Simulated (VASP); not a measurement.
YN: single point with r2SCAN

Crystal: YN.

```
Y N
1.0
     0.00000    2.64799    2.64799
     2.64799    0.00000    2.64799
     2.64799    2.64799    0.00000
Y N
1 1
Direct
  0.00000 0.00000 0.00000
  0.75000 0.75000 0.75000
```

The cell comes from a database or a generator and needn't be the stable form of this composition.

```
Program                : VASP 6.6.1
Task                   : single point
Functional             : r2SCAN
Potentials or basis    : VASP PAW PBE potentials, release 64 (Y_sv, N)
Cutoff                 : 520 eV
k mesh                 : 10 × 10 × 10
Occupations            : gaussian, width 0.05 eV
Spin                   : no spin polarisation
Dipole correction      : no
Further INCAR settings : ALGO = Normal; EDIFF = 1e-06; NBANDS = 15
```

```json
{
 "Pressure": "-2.0 GPa",
 "Band gap on the k mesh": "2.48 eV, indirect (least direct gap 2.58 eV)"
}
```

Levels at points of the mesh, in eV from the valence-band top:
| k point | band 4 | band 5 | band 6 | band 7 | band 8 | band 9 | band 10 | band 11 | band 12 | band 13 |
| --- | --- | --- | --- | --- | --- | --- | --- | --- | --- | --- |
| (0.00, 0.00, 0.00) | -20.85 | -12.58 | -1.53 | -1.53 | -1.53 | 2.48 | 5.91 | 5.91 | 9.06 | 9.06 |
| (0.50, 0.00, 0.00) | -20.93 | -11.82 | -1.51 | -1.03 | -1.03 | 4.73 | 6.23 | 6.23 | 7.23 | 8.20 |
| (0.50, 0.50, 0.00) | -21.04 | -11.57 | -2.54 | -0.03 | -0.03 | 2.65 | 5.66 | 7.50 | 7.89 | 7.89 |

Run time: 2.5 min on 1 thread of Intel(R) Xeon(R) Platinum 8375C CPU @ 2.90GHz (Ice Lake), with other jobs on the host, peak memory 0.19 GiB.

Caveat: the PAW data sets were made with another functional, which shifts forces and pressure a little. r2SCAN opens gaps a little over a GGA but as a rule still falls short of measured ones.
